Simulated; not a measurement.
# SrCl2 (Fm-3m): further runs

Runs on SrCl2. Level: LDA. Tasks: single point, equation of state.

Everything below comes from runs of the program. Logs are shortened: lines on timing, memory, paths and dates and some standing lists are left out, and cuts for length are marked.

### Step 1. The crystal as given

The structure is cubic, space group Fm-3m (No. 225). Conventional cell: a = 6.977 Å, b = 6.977 Å, c = 6.977 Å, α = 90.00°, β = 90.00°, γ = 90.00°. Around Sr (site symmetry m-3m) lie 8 Cl at 3.02 Å. Cl (site symmetry -43m) is surrounded by 4 Sr at 3.02 Å.

### Step 2. Single point, LDA, 26.60 Å³/atom (volume scaled by 0.94)

Input file input.yaml:

```yaml
crystal:
  lattice:
    - [0.0, 3.4171392023, 3.4171392023]
    - [3.4171392023, 0.0, 3.4171392023]
    - [3.4171392023, 3.4171392023, 0.0]
  atoms:
    - { symbol: Sr, position: [0.0, 0.0, 0.0] }
    - { symbol: Cl, position: [0.75, 0.75, 0.75] }
    - { symbol: Cl, position: [0.25, 0.25, 0.25] }
hamiltonian:
  xc: lda
  pseudopotentials: { kind: paw }
kpoints:
  mp_grid: { grid: [6, 6, 6] }
scf:
  occupations: { method: fermi_dirac, width: 0.05 }
output:
  forces: true
  stress: true
  eigenvalues: true
```

Potentials or basis: built-in PAW.

Command:

```bash
> dft run input.yaml --threads 2 --pin off --max-ram 5632MiB --backend cpu --events-out ev --progress --plain --runs-dir out
```

The program printed:

```text
Warning: RAYON_NUM_THREADS=2 ignored (pool sized by the plan → 2); use --threads N
Engine: dft, x86_64-unknown-linux-gnu
Pseudopotentials: kind: paw
Pseudopotential: Sr, paw, valence charge 10, recommended cutoff 420 eV (normal), Sr.paw
Pseudopotential: Cl, paw, valence charge 7, recommended cutoff 420 eV (normal), Cl.paw
Functional definition: SPW92
  exchange = slater_x
  correlation = pw_c
Crystal: 3 atoms, lattice volume = 79.803 Å³
Basis set: ecut = 420 eV, 1471 PW (Γ)
Bands: 16, of which v1, the nominal top of the filled ones, is band 12 counted from 1 (11 counted from 0)
Symmetry: 48 space group operations
Space group: Fm-3m (ITA 225), of the structure as read, at distance tolerance 4.3e-5 Å
k-points: 16 of 216
Non-local potential: Sr, projectors of the file, l = 0: 3, l = 1: 2, l = 2: 2
Non-local potential: Cl, projectors of the file, l = 0: 2, l = 1: 2, l = 2: 2
PAW form: soft (Blöchl's): semilocal exchange-correlation on the pseudo side does not see the compensation charge
PAW frozen core: Sr, regenerated for the run's functional, and the local potential with it (the file was generated under x = pbe(κ = 0.804, μ = 0.2195149727645171), c = pbe(β = 0.06672455060314922))
PAW frozen core: Cl, regenerated for the run's functional, and the local potential with it (the file was generated under x = pbe(κ = 0.804, μ = 0.2195149727645171), c = pbe(β = 0.06672455060314922))
PAW one-centre angular grid: Sr, 110 points (default); XC on 64 Gauss nodes
PAW one-centre angular grid: Cl, 110 points (default); XC on 64 Gauss nodes
Initial density: superposition of atomic densities (neutral atoms: chi_scale 0, normalization atom), corrected by the library's trained network
Initial wavefunctions: pseudopotential atomic-orbital guess
Functional: x = slater, c = lda
SCF iter   1: F=—  HF=-5540.101195 eV  |F-HF|=—  |Δ(HF+E_count)|=         —  Δρ=6.46e-3  dr2=3.34e-2  ethr=1.77e-3  ⟨swp⟩=9.2  Hψ=1850  notcnv=0
preconditioner: auto → none  [insulator: Δε(μ)=4.989 eV  Ē_g=13.896 eV  σ=0.050 eV  W_gap=1.00  n_scr=14 (ndim 8)  ℏωp=19.5 eV  f_vac=0.080  D(μ)=0.00/eV (n_scr^D=0)  ε∞_Penn≈3.0]
SCF iter   2: F=—  HF=-5540.092839 eV  |F-HF|=—  |Δ(HF+E_count)|=   8.36e-3  Δρ=2.86e-3  dr2=2.90e-3  ethr=1.39e-4  ⟨swp⟩=2.9  Hψ=577  notcnv=0
SCF iter   3: F=—  HF=-5540.092244 eV  |F-HF|=—  |Δ(HF+E_count)|=   5.95e-4  Δρ=1.17e-3  dr2=5.51e-4  ethr=1.21e-5  ⟨swp⟩=2.4  Hψ=381  notcnv=0
SCF iter   4: F=—  HF=-5540.092122 eV  |F-HF|=—  |Δ(HF+E_count)|=   1.22e-4  Δρ=3.99e-5  dr2=3.79e-7  ethr=2.29e-6  ⟨swp⟩=1.4  Hψ=303  notcnv=0
SCF iter   5: F=—  HF=-5540.092124 eV  |F-HF|=—  |Δ(HF+E_count)|=   2.87e-6  Δρ=1.01e-5  dr2=3.74e-8  ethr=1.58e-9  ⟨swp⟩=3.5  Hψ=579  notcnv=0
SCF iter   6: F=-5540.092124 eV  HF=-5540.092124 eV  |F-HF|=6.80e-10  |Δ(HF+E_count)|=   1.07e-8  Δρ=2.94e-6  dr2=1.87e-9  ethr=1.56e-10  ⟨swp⟩=2.8  Hψ=1036  notcnv=0
SCF 1 converged in 6 iterations: F = -5540.092124 eV  dr2 = 1.87e-9
SCF converged after 6 iterations
Free energy (F): -5540.092124 eV
Harris-Foulkes:  -5540.092124 eV  (|F-HF|=6.80e-10)
Internal energy: -5540.092124 eV  (E = F + TS)
E sigma→0 (E₀):  -5540.092124 eV
Fermi energy:    6.033246 eV
--- Per-component energies (eV) ---
  E_band       = -138.585603
  E_kinetic    = 569.302799
  E_local      = -1149.471745  (includes V_loc(G=0)·N_el)
  E_nonlocal   = 266.503982
  E_hartree    = 310.701941
  E_xc         = -384.691359
  E_vxc        = -406.398350  (∫ρ·V_xc dr)
  E_paw        = -3847.696798  (= ΣΔE_a)
  E_vpaw       = -39.926837  (= ΣTr[D̂ρ^β])
  E_aug_tail   = 0.000197  (compensation charges beyond the density's cutoff)
  E_ewald      = -1305.416261
  E_core_change = 0.675119  (= ΣΔE_core)
  E_smearing   = -0.000000  (= −TS)
  E_closure    = 0.000000  (closes the sum)
  Σ components = -5540.092124   (vs F -5540.092124, Δ=0.00e0)
--- Forces (eV/Å), atoms counted from 1 ---
  atom   1  Sr     0.00000000     0.00000000     0.00000000
  atom   2  Cl    -0.00000000     0.00000000    -0.00000000
  atom   3  Cl    -0.00000000    -0.00000000    -0.00000000
  max |Σ_I F_I| component: 4.63e-18 eV/Å
--- Stress (GPa, compression-positive) ---
       -0.640009       0.000000       0.000000
        0.000000      -0.640009      -0.000000
        0.000000       0.000000      -0.640009
  P = ⅓ Tr σ = -0.6400 GPa (-6.400 kbar)
--- Band table (eV; the first three rows and the last of 16) ---
  k-point 0: bands = ["-29.0753", "-11.1339", "-11.1339", "-11.1339", "-9.9923", "-8.9786", "1.0584", "1.0584", "1.0584", "3.0972", "3.0972", "3.0972", "8.5827", "9.2583", "9.2583", "12.2001"]
  k-point 1: bands = ["-29.0740", "-11.2883", "-11.1390", "-11.1390", "-9.7667", "-9.0449", "1.1726", "1.1726", "1.2793", "2.7366", "2.9235", "2.9235", "9.2175", "9.5064", "9.5064", "11.2952"]
  k-point 2: bands = ["-29.0715", "-11.4965", "-11.1492", "-11.1492", "-9.5237", "-9.0547", "1.4554", "1.4554", "1.6954", "2.1426", "2.5537", "2.5537", "9.8743", "9.8743", "10.0695", "11.4530"]
  k-point 15: bands = ["-29.0685", "-11.5625", "-11.3243", "-11.1835", "-9.2257", "-9.0313", "0.5573", "1.1287", "1.7398", "2.5305", "3.0711", "3.3862", "9.0968", "10.5113", "10.5729", "10.8387"]
```

Wall time 1.2 s (2 threads of Intel Xeon 6975P-C (Granite Rapids), shared host); peak memory 0.36 GiB.

What came out:

```yaml
Free_energy: -5540.0921 eV
Pressure: -0.6 GPa
Band_gap_on_the_k_mesh: 5.11 eV, direct
```

Caveat: the PAW data sets come from PBE, with cores solved anew for the run's functional, which leaves a small shift of forces and pressure.

### Step 3. Single point, LDA, 27.17 Å³/atom (volume scaled by 0.96)

input.yaml: that of step 2 with these lines changed.

```diff
@@ -2,5 +2,5 @@
   lattice:
-    - [0.0, 3.4171392023, 3.4171392023]
-    - [3.4171392023, 0.0, 3.4171392023]
-    - [3.4171392023, 3.4171392023, 0.0]
+    - [0.0, 3.4412043558, 3.4412043558]
+    - [3.4412043558, 0.0, 3.4412043558]
+    - [3.4412043558, 3.4412043558, 0.0]
   atoms:
```

Potentials or basis: built-in PAW.

Command:

```bash
> dft run input.yaml --threads 2 --pin off --max-ram 5632MiB --backend cpu --events-out ev --progress --plain --runs-dir out
```

It took 0.43 s on 2 threads of Intel Xeon 6975P-C (Granite Rapids), shared host; peak memory 0.36 GiB.

The run converged. Its results:

- Free energy: -5540.0809 eV
- Pressure: -1.5 GPa
- Band gap on the k mesh: 5.03 eV, indirect (least direct gap 5.13 eV)

Caveat: the PAW data sets come from PBE, with cores solved anew for the run's functional, which leaves a small shift of forces and pressure.

### Step 4. Single point, LDA, 27.73 Å³/atom (volume scaled by 0.98)

input.yaml: that of step 3 with these lines changed.

```diff
@@ -2,5 +2,5 @@
   lattice:
-    - [0.0, 3.4412043558, 3.4412043558]
-    - [3.4412043558, 0.0, 3.4412043558]
-    - [3.4412043558, 3.4412043558, 0.0]
+    - [0.0, 3.4649375496, 3.4649375496]
+    - [3.4649375496, 0.0, 3.4649375496]
+    - [3.4649375496, 3.4649375496, 0.0]
   atoms:
```

Command:

```bash
> dft run input.yaml --threads 2 --pin off --max-ram 5632MiB --backend cpu --events-out ev --progress --plain --runs-dir out
```

Run time: 0.43 s. Hardware: 2 threads of Intel Xeon 6975P-C (Granite Rapids), shared host; peak memory 0.36 GiB.

Results (log left out):

- Free energy: -5540.0614 eV
- Pressure: -2.2 GPa
- Band gap on the k mesh: 4.96 eV, indirect (least direct gap 5.14 eV)

Caveat: the PAW data sets come from PBE, with cores solved anew for the run's functional, which leaves a small shift of forces and pressure.

### Step 5. Single point, LDA, 28.30 Å³/atom

input.yaml: that of step 4 with these lines changed.

```diff
@@ -2,5 +2,5 @@
   lattice:
-    - [0.0, 3.4649375496, 3.4649375496]
-    - [3.4649375496, 0.0, 3.4649375496]
-    - [3.4649375496, 3.4649375496, 0.0]
+    - [0.0, 3.48835, 3.48835]
+    - [3.48835, 0.0, 3.48835]
+    - [3.48835, 3.48835, 0.0]
   atoms:
```

Command:

```bash
> dft run input.yaml --threads 2 --pin off --max-ram 5632MiB --backend cpu --events-out ev --progress --plain --runs-dir out
```

Run time: 0.45 s. Hardware: 2 threads of Intel Xeon 6975P-C (Granite Rapids), shared host; peak memory 0.36 GiB.

It converged, with:

* Free energy: -5540.0346 eV
* Pressure: -2.8 GPa
* Band gap on the k mesh: 4.88 eV, indirect (least direct gap 5.16 eV)

Caveat: the PAW data sets come from PBE, with cores solved anew for the run's functional, which leaves a small shift of forces and pressure.

### Step 6. Single point, LDA, 28.86 Å³/atom (volume scaled by 1.02)

input.yaml: that of step 5 with these lines changed.

```diff
@@ -2,5 +2,5 @@
   lattice:
-    - [0.0, 3.48835, 3.48835]
-    - [3.48835, 0.0, 3.48835]
-    - [3.48835, 3.48835, 0.0]
+    - [0.0, 3.5114523289, 3.5114523289]
+    - [3.5114523289, 0.0, 3.5114523289]
+    - [3.5114523289, 3.5114523289, 0.0]
   atoms:
```

Potentials or basis: built-in PAW.

Command:

```bash
> dft run input.yaml --threads 2 --pin off --max-ram 5632MiB --backend cpu --events-out ev --progress --plain --runs-dir out
```

Run time: 0.44 s. Hardware: 2 threads of Intel Xeon 6975P-C (Granite Rapids), shared host; peak memory 0.37 GiB.

It converged, with:

```yaml
Free_energy: -5540.0013 eV
Pressure: -3.4 GPa
Band_gap_on_the_k_mesh: 4.81 eV, indirect (least direct gap 5.14 eV)
```

Caveat: the PAW data sets come from PBE, with cores solved anew for the run's functional, which leaves a small shift of forces and pressure.

### Step 7. Single point, LDA, 29.43 Å³/atom (volume scaled by 1.04)

input.yaml: that of step 6 with these lines changed.

```diff
@@ -2,5 +2,5 @@
   lattice:
-    - [0.0, 3.5114523289, 3.5114523289]
-    - [3.5114523289, 0.0, 3.5114523289]
-    - [3.5114523289, 3.5114523289, 0.0]
+    - [0.0, 3.5342546063, 3.5342546063]
+    - [3.5342546063, 0.0, 3.5342546063]
+    - [3.5342546063, 3.5342546063, 0.0]
   atoms:
```

Command:

```bash
> dft run input.yaml --threads 2 --pin off --max-ram 5632MiB --backend cpu --events-out ev --progress --plain --runs-dir out
```

Wall time 0.45 s (2 threads of Intel Xeon 6975P-C (Granite Rapids), shared host); peak memory 0.37 GiB.

The run converged. Its results:

```
Free energy            : -5539.9623 eV
Pressure               : -3.9 GPa
Band gap on the k mesh : 4.73 eV, indirect (least direct gap 5.06 eV)
```

Caveat: the PAW data sets come from PBE, with cores solved anew for the run's functional, which leaves a small shift of forces and pressure.

### Step 8. Single point, LDA, 30.00 Å³/atom (volume scaled by 1.06)

input.yaml: that of step 7 with these lines changed.

```diff
@@ -2,5 +2,5 @@
   lattice:
-    - [0.0, 3.5342546063, 3.5342546063]
-    - [3.5342546063, 0.0, 3.5342546063]
-    - [3.5342546063, 3.5342546063, 0.0]
+    - [0.0, 3.5567663891, 3.5567663891]
+    - [3.5567663891, 0.0, 3.5567663891]
+    - [3.5567663891, 3.5567663891, 0.0]
   atoms:
```

Command:

```bash
> dft run input.yaml --threads 2 --pin off --max-ram 5632MiB --backend cpu --events-out ev --progress --plain --runs-dir out
```

Wall time 0.45 s (2 threads of Intel Xeon 6975P-C (Granite Rapids), shared host); peak memory 0.37 GiB.

It converged, with:

- Free energy: -5539.9182 eV
- Pressure: -4.4 GPa
- Band gap on the k mesh: 4.67 eV, indirect (least direct gap 4.99 eV)

Caveat: the PAW data sets come from PBE, with cores solved anew for the run's functional, which leaves a small shift of forces and pressure.

### Step 9. Equation of state, LDA

Potentials or basis: built-in PAW.

This step only gathers the single runs of the series.

Results:

```yaml
Equilibrium_volume: "26.21 Å³/atom (rough: see the caveat)"
Bulk_modulus: 44 GPa (rough)
```

Energy against volume, from the lowest point:
```csv
volume (Å³/atom),energy (meV/atom)
26.601,0.00
27.167,3.75
27.733,10.25
28.299,19.18
28.865,30.27
29.431,43.28
29.997,57.98
```

Caveat: the minimum lies near or beyond the end of the volumes run.
